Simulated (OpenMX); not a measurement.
# TiAl3 (I4/mmm) in OpenMX: reference runs

How does TiAl3 come out in PBE? The cell is run as given and disturbed.

Everything below comes from runs of OpenMX 3.8.5. Logs are shortened: lines on timing, memory, paths and dates and some standing lists are left out, and cuts for length are marked.

### 1 The structure

The structure is tetragonal, space group I4/mmm (No. 139). Conventional cell: a = 3.822 Å, b = 3.822 Å, c = 8.561 Å, α = 90.00°, β = 90.00°, γ = 90.00°. Ti (site symmetry 4/mmm) is surrounded by 12 Al at 2.70 to 2.87 Å. Around Al (site symmetry -4m2) lie 8 Al at 2.70 to 2.87 Å and 4 Ti at 2.87 Å. Around Al (site symmetry 4/mmm) lie 4 Ti at 2.70 Å and 8 Al at 2.87 Å.

The cell comes from a database or a generator and needn't be the stable form of this composition.

### 2 Single point, PBE

TiAl3.dat

```
System.CurrrentDirectory             ./
System.Name                          TiAl3
DATA.PATH                            ./DFT_DATA13
level.of.stdout                      1
level.of.fileout                     1
Species.Number                       2
<Definition.of.Atomic.Species
  Ti  Ti7.0-s3p2d2           Ti_PBE13
  Al  Al7.0-s2p2d1           Al_PBE13
Definition.of.Atomic.Species>

Atoms.Number                         4
Atoms.SpeciesAndCoordinates.Unit     FRAC
<Atoms.SpeciesAndCoordinates
    1  Ti    0.0000000000    0.0000000000    0.0000000000   6.000  6.000
    2  Al    0.2500000000    0.7500000000    0.5000000000   1.500  1.500
    3  Al    0.7500000000    0.2500000000    0.5000000000   1.500  1.500
    4  Al    0.5000000000    0.5000000000    0.0000000000   1.500  1.500
Atoms.SpeciesAndCoordinates>

Atoms.UnitVectors.Unit               Ang
<Atoms.UnitVectors
    -1.9111067713    1.9111067713    4.2806687947
     1.9111067713   -1.9111067713    4.2806687947
     1.9111067713    1.9111067713   -4.2806687947
Atoms.UnitVectors>

scf.XcType                           GGA-PBE
scf.SpinPolarization                 off
scf.ElectronicTemperature            580.226
scf.energycutoff                     400.0
scf.maxIter                          100
scf.EigenvalueSolver                 band
scf.Kgrid                            11 11 11
scf.Mixing.Type                      rmm-diisk
scf.Init.Mixing.Weight               0.05
scf.Min.Mixing.Weight                0.001
scf.Max.Mixing.Weight                0.3
scf.Mixing.History                   25
scf.Mixing.StartPulay                8
scf.criterion                        1.0e-8
scf.stress.tensor                    on
MD.Type                              nomd
```

Potentials or basis: OpenMX 2013 PBE set, Ti7.0-s3p2d2, Al7.0-s2p2d1, grid cutoff 400 Ry.

Started as:

```console
$ openmx TiAl3.dat -nt 1 > TiAl3.std
```

TiAl3.out:

```text
Required cutoff energy (Ryd) for 3D-grids = 400.0000
      Used cutoff energy (Ryd) for 3D-grids = 400.2258, 400.2258, 387.4379
  Num. of grids of a-, b-, and c-axes = 42, 42, 32

  Num.Grid1.    42
  Num.Grid2.    42
  Num.Grid3.    32

  Cell_Volume =    422.024853633516 (Bohr^3)
  GridVol     =      0.007476347322 (Bohr^3)
  Cell vectors (bohr) of the grid cell (gtv)
    gtv_a = -0.085987336492,  0.085987336492,  0.192602168330
    gtv_b =  0.085987336492, -0.085987336492,  0.192602168330
    gtv_c =  0.112858379146,  0.112858379146, -0.252790345933
    |gtv_a| =  0.227778926416
    |gtv_b| =  0.227778926416
    |gtv_c| =  0.298959840921

***********************************************************

***********************************************************
                  SCF history at MD= 1
***********************************************************

   SCF=   1  NormRD=  1.000000000000  Uele= -17.500070845327
   SCF=   2  NormRD=  0.464896224036  Uele= -17.493217794997
   SCF=   3  NormRD=  0.433935153510  Uele= -17.492684429405
   SCF=   4  NormRD=  0.300934298879  Uele= -17.499165660092
   SCF=   5  NormRD=  0.203386348471  Uele= -17.531144390185
   SCF=   6  NormRD=  0.141906923867  Uele= -17.536529715215
   SCF=   7  NormRD=  0.098357663583  Uele= -17.547706083915
   SCF=   8  NormRD=  0.069138363279  Uele= -17.550649145930
   SCF=   9  NormRD=  0.034908896107  Uele= -17.574630387711
   SCF=  10  NormRD=  0.005550785910  Uele= -17.562165739141
   SCF=  11  NormRD=  0.000335258516  Uele= -17.560100306054
   SCF=  12  NormRD=  0.000188935070  Uele= -17.560150603468
   SCF=  13  NormRD=  0.000022366271  Uele= -17.560118328428
   SCF=  14  NormRD=  0.000001424709  Uele= -17.560126959059
   SCF=  15  NormRD=  0.000000562203  Uele= -17.560127050912
   SCF=  16  NormRD=  0.000000025939  Uele= -17.560127066539
   SCF=  17  NormRD=  0.000000001626  Uele= -17.560127072497

***********************************************************
        Total energy (Hartree) at MD = 1
***********************************************************

  Uele.        -17.560127072497

  Ukin.         26.748253960934
  UH0.        -697.304284786842
  UH1.           0.009714343803
  Una.         -38.131050328358
  Unl.           7.011883819623
  Uxc0.         -5.997702338587
  Uxc1.         -5.997702338587
  Ucore.       647.273091158207
  Uhub.          0.000000000000
  Ucs.           0.000000000000
  Uzs.           0.000000000000
  Uzo.           0.000000000000
  Uef.           0.000000000000
  UvdW           0.000000000000
  Utot.        -66.387796509807

  Note:
[... 19 lines left out ...]
  (see also PRB 72, 045121(2005) for the energy contributions)

  Chemical potential (Hartree)      -0.215350600942

***********************************************************
           Eigenvalues (Hartree) of SCF KS-eq.
***********************************************************

   Chemical Potential (Hatree) =  -0.21535060094196
   Number of States            =  21.00000000000004
   Eigenvalues
              Up-spin           Down-spin

   kloop=0
   k1=  -0.45454 k2=  -0.45455 k3=  -0.45454

    1   -2.29096057404708  -2.29096057404708
    2   -1.42107356862828  -1.42107356862828
    3   -1.42098291492299  -1.42098291492299
    4   -1.41787793282530  -1.41787793282530
    5   -0.52829499482215  -0.52829499482215
    6   -0.48502697699775  -0.48502697699775
[... 9 lines left out ...]
   16   -0.00647783324835  -0.00647783324835
   17    0.00879495779091   0.00879495779091
   [... 41 higher levels ...]

   kloop=1
   k1=  -0.45454 k2=  -0.45455 k3=  -0.36363

    1   -2.29083858040640  -2.29083858040640
    2   -1.42136557714874  -1.42136557714874
    3   -1.42121472088686  -1.42121472088686
    4   -1.41796131221416  -1.41796131221416
    5   -0.51147887487605  -0.51147887487605
    6   -0.46778057357225  -0.46778057357225
[... 9 lines left out ...]
   16   -0.01814176897793  -0.01814176897793
   17    0.00100356635373   0.00100356635373
   [... 41 higher levels ...]

   [... 663 further k-points ...]

   kloop=665
   k1=   0.00000 k2=  -0.00000 k3=   0.00000

    1   -2.29095478003989  -2.29095478003989
    2   -1.42119871168482  -1.42119871168482
    3   -1.42114472129646  -1.42114472129646
    4   -1.41795431910090  -1.41795431910090
    5   -0.58948472939849  -0.58948472939849
    6   -0.32244693957768  -0.32244693957768
[... 9 lines left out ...]
   16   -0.07560164813255  -0.07560164813255
   17   -0.07437557899100  -0.07437557899100
   [... 41 higher levels ...]

***********************************************************
                   Mulliken populations
***********************************************************

  Total spin moment (muB)   0.000000000

                    Up spin      Down spin     Sum           Diff
      1   Ti      6.341196419  6.341196419  12.682392839   0.000000000
      2   Al      1.406224544  1.406224544   2.812449088   0.000000000
      3   Al      1.406224544  1.406224544   2.812449088   0.000000000
      4   Al      1.346354492  1.346354492   2.692708984   0.000000000

 Sum of MulP: up   =    10.50000 down          =    10.50000
              total=    21.00000 ideal(neutral)=    21.00000

  Decomposed Mulliken populations

    1   Ti          Up spin      Down spin     Sum           Diff
            multiple
  s           0    0.996805613  0.996805613   1.993611225   0.000000000
   sum over m      0.996805613  0.996805613   1.993611225   0.000000000
  s           1    0.305453217  0.305453217   0.610906434   0.000000000
   sum over m      0.305453217  0.305453217   0.610906434   0.000000000
  s           2    0.000714356  0.000714356   0.001428713   0.000000000
   sum over m      0.000714356  0.000714356   0.001428713   0.000000000
   sum over m+mul  1.302973186  1.302973186   2.605946372   0.000000000
  px          0    0.985254411  0.985254411   1.970508822   0.000000000
  py          0    0.985254411  0.985254411   1.970508822   0.000000000
  pz          0    0.986661390  0.986661390   1.973322779   0.000000000
   sum over m      2.957170212  2.957170212   5.914340424   0.000000000
  px          1    0.161913394  0.161913394   0.323826788   0.000000000
  py          1    0.161913384  0.161913384   0.323826768   0.000000000
  pz          1    0.181842006  0.181842006   0.363684012   0.000000000
   sum over m      0.505668784  0.505668784   1.011337567   0.000000000
   sum over m+mul  3.462838996  3.462838996   6.925677991   0.000000000
  d3z^2-r^2   0    0.329778973  0.329778973   0.659557946   0.000000000
  dx^2-y^2    0    0.236973976  0.236973976   0.473947952   0.000000000
  dxy         0    0.396373850  0.396373850   0.792747700   0.000000000
  dxz         0    0.323855374  0.323855374   0.647710747   0.000000000
  dyz         0    0.323855523  0.323855523   0.647711046   0.000000000
   sum over m      1.610837696  1.610837696   3.221675392   0.000000000
  d3z^2-r^2   1   -0.008767172 -0.008767172  -0.017534344   0.000000000
  dx^2-y^2    1   -0.009895389 -0.009895389  -0.019790779   0.000000000
  dxy         1   -0.005547647 -0.005547647  -0.011095295   0.000000000
  dxz         1   -0.005621624 -0.005621624  -0.011243248   0.000000000
  dyz         1   -0.005621625 -0.005621625  -0.011243250   0.000000000
   sum over m     -0.035453458 -0.035453458  -0.070906916   0.000000000
   sum over m+mul  1.575384238  1.575384238   3.150768476   0.000000000

    2   Al          Up spin      Down spin     Sum           Diff
            multiple
  s           0    0.472821959  0.472821959   0.945643919   0.000000000
   sum over m      0.472821959  0.472821959   0.945643919   0.000000000
  s           1    0.002181413  0.002181413   0.004362825   0.000000000
   sum over m      0.002181413  0.002181413   0.004362825   0.000000000
   sum over m+mul  0.475003372  0.475003372   0.950006744   0.000000000
  px          0    0.256411037  0.256411037   0.512822073   0.000000000
  py          0    0.256411076  0.256411076   0.512822152   0.000000000
  pz          0    0.259355281  0.259355281   0.518710563   0.000000000
   sum over m      0.772177394  0.772177394   1.544354788   0.000000000
  px          1   -0.006028407 -0.006028407  -0.012056815   0.000000000
  py          1   -0.006028404 -0.006028404  -0.012056807   0.000000000
  pz          1   -0.003974055 -0.003974055  -0.007948110   0.000000000
   sum over m     -0.016030866 -0.016030866  -0.032061732   0.000000000
   sum over m+mul  0.756146528  0.756146528   1.512293056   0.000000000
  d3z^2-r^2   0    0.038130741  0.038130741   0.076261482   0.000000000
  dx^2-y^2    0    0.026792375  0.026792375   0.053584749   0.000000000
  dxy         0    0.046735675  0.046735675   0.093471350   0.000000000
  dxz         0    0.031707926  0.031707926   0.063415852   0.000000000
  dyz         0    0.031707928  0.031707928   0.063415856   0.000000000
   sum over m      0.175074644  0.175074644   0.350149289   0.000000000
   sum over m+mul  0.175074644  0.175074644   0.350149289   0.000000000

    3   Al          Up spin      Down spin     Sum           Diff
            multiple
  s           0    0.472821959  0.472821959   0.945643919   0.000000000
   sum over m      0.472821959  0.472821959   0.945643919   0.000000000
  s           1    0.002181413  0.002181413   0.004362825   0.000000000
   sum over m      0.002181413  0.002181413   0.004362825   0.000000000
   sum over m+mul  0.475003372  0.475003372   0.950006744   0.000000000
  px          0    0.256411037  0.256411037   0.512822073   0.000000000
  py          0    0.256411076  0.256411076   0.512822152   0.000000000
  pz          0    0.259355281  0.259355281   0.518710563   0.000000000
   sum over m      0.772177394  0.772177394   1.544354788   0.000000000
  px          1   -0.006028407 -0.006028407  -0.012056815   0.000000000
  py          1   -0.006028404 -0.006028404  -0.012056807   0.000000000
  pz          1   -0.003974055 -0.003974055  -0.007948110   0.000000000
   sum over m     -0.016030866 -0.016030866  -0.032061732   0.000000000
   sum over m+mul  0.756146528  0.756146528   1.512293056   0.000000000
  d3z^2-r^2   0    0.038130741  0.038130741   0.076261482   0.000000000
  dx^2-y^2    0    0.026792375  0.026792375   0.053584749   0.000000000
  dxy         0    0.046735675  0.046735675   0.093471350   0.000000000
  dxz         0    0.031707926  0.031707926   0.063415852   0.000000000
  dyz         0    0.031707928  0.031707928   0.063415856   0.000000000
   sum over m      0.175074644  0.175074644   0.350149289   0.000000000
   sum over m+mul  0.175074644  0.175074644   0.350149289   0.000000000

    4   Al          Up spin      Down spin     Sum           Diff
            multiple
  s           0    0.477842583  0.477842583   0.955685166   0.000000000
   sum over m      0.477842583  0.477842583   0.955685166   0.000000000
  s           1    0.011424957  0.011424957   0.022849913   0.000000000
   sum over m      0.011424957  0.011424957   0.022849913   0.000000000
   sum over m+mul  0.489267540  0.489267540   0.978535079   0.000000000
  px          0    0.236847028  0.236847028   0.473694055   0.000000000
  py          0    0.236847043  0.236847043   0.473694085   0.000000000
  pz          0    0.205709788  0.205709788   0.411419577   0.000000000
   sum over m      0.679403859  0.679403859   1.358807718   0.000000000
  px          1   -0.001051647 -0.001051647  -0.002103295   0.000000000
  py          1   -0.001051643 -0.001051643  -0.002103285   0.000000000
  pz          1   -0.011966337 -0.011966337  -0.023932674   0.000000000
   sum over m     -0.014069627 -0.014069627  -0.028139254   0.000000000
   sum over m+mul  0.665334232  0.665334232   1.330668464   0.000000000
  d3z^2-r^2   0    0.029811235  0.029811235   0.059622470   0.000000000
  dx^2-y^2    0    0.040046949  0.040046949   0.080093898   0.000000000
  dxy         0    0.011038782  0.011038782   0.022077563   0.000000000
  dxz         0    0.055427874  0.055427874   0.110855748   0.000000000
  dyz         0    0.055427881  0.055427881   0.110855763   0.000000000
   sum over m      0.191752721  0.191752721   0.383505441   0.000000000
   sum over m+mul  0.191752721  0.191752721   0.383505441   0.000000000

***********************************************************
       xyz-coordinates (Ang) and forces (Hartree/Bohr)
***********************************************************

<coordinates.forces
  4
    1    Ti     0.00000   0.00000   0.00000   0.000000000014  0.000000000000  0.000000000000
    2    Al     1.91111   0.00000   2.14033  -0.000105337805  0.000105274177  0.000000004755
    3    Al     0.00000   1.91111   2.14033   0.000105337803 -0.000105274177 -0.000000004755
    4    Al     0.00000   0.00000   4.28067  -0.000000000012 -0.000000000000  0.000000000000
coordinates.forces>

***********************************************************
       Fractional coordinates of the final structure
***********************************************************

     1     Ti     0.00000000000000   0.00000000000000   0.00000000000000
     2     Al     0.25000000000000   0.75000000000000   0.50000000000000
     3     Al     0.75000000000000   0.25000000000000   0.50000000000000
     4     Al     0.50000000000000   0.50000000000000  -0.00000000000000
```

It took 3.3 min on 1 thread of AMD EPYC 7R43 (Zen 3), shared host; peak memory 0.68 GiB.

Results:

| Property | Result |
| --- | --- |
| Free energy | -1806.5176 eV |
| Pressure | 1.7 GPa |
| Largest force | 0.008 eV/Å |
| Band gap on the k mesh | none (metal or under the smearing width) |
| Mulliken charges | Ti -0.68; Al +0.19, +0.31 e |

Forces in eV/Å, atoms in the order of the input:
```
Ti   0.000  0.000  0.000
Al  -0.005  0.005  0.000
Al   0.005 -0.005  0.000
Al   0.000  0.000  0.000
```

Caveat: Mulliken charges move with the basis; the basis of atomic orbitals isn't converged, which shifts pressures, moduli and gaps.

(Part 1 of 2 ends here.)
